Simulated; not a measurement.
# BaTe: the effect of functional

The system is BaTe.

```
Ba Te
1.0
     0.00000    3.43258    3.43258
     3.43258    0.00000    3.43258
     3.43258    3.43258    0.00000
Ba Te
1 1
Direct
  0.00000 0.00000 0.00000
  0.50000 0.50000 0.50000
```

The cell isn't the ideal one: volume scaled by 1.02.

Alike in all runs:

```yaml
Program: an electronic-structure code
Task: single point
Potentials_or_basis: all-electron LAPW, scalar-relativistic
Basis_error_allowed: 0.001 eV/atom
k_mesh: 7 × 7 × 7
Occupations: fermi-dirac, width 0.05 eV
Spin: no spin polarisation
```

| functional | cutoff | gap on the mesh (eV) | pressure (GPa) |
| --- | --- | --- | --- |
| LDA | 133 eV (chosen from the basis error) | 1.41 | 0.0 |
| PBEsol | 134 eV (chosen from the basis error) | 1.44 | 1.2 |
| r2SCAN | 134 eV (chosen from the basis error) | ? | ? |

Problem. What does the run with functional r2SCAN give?

Solution. gap on the mesh 1.88 eV; pressure 3.2 GPa.

Caveats: spin-orbit coupling is left out, which moves the levels of the heavy elements; an odd mesh through Γ misses points on the zone boundary, where band edges often lie.

Runs at the PBE level aren't shown here.

Wall times with 2 atoms in the input: LDA single point, 3 s; r2SCAN single point, 4.5 s; PBEsol single point, 4.5 s. They ran on one thread of Intel Xeon 6975P-C (Granite Rapids). Each time covers all that its run computed. The hosts were shared with other jobs. The program was a development build.
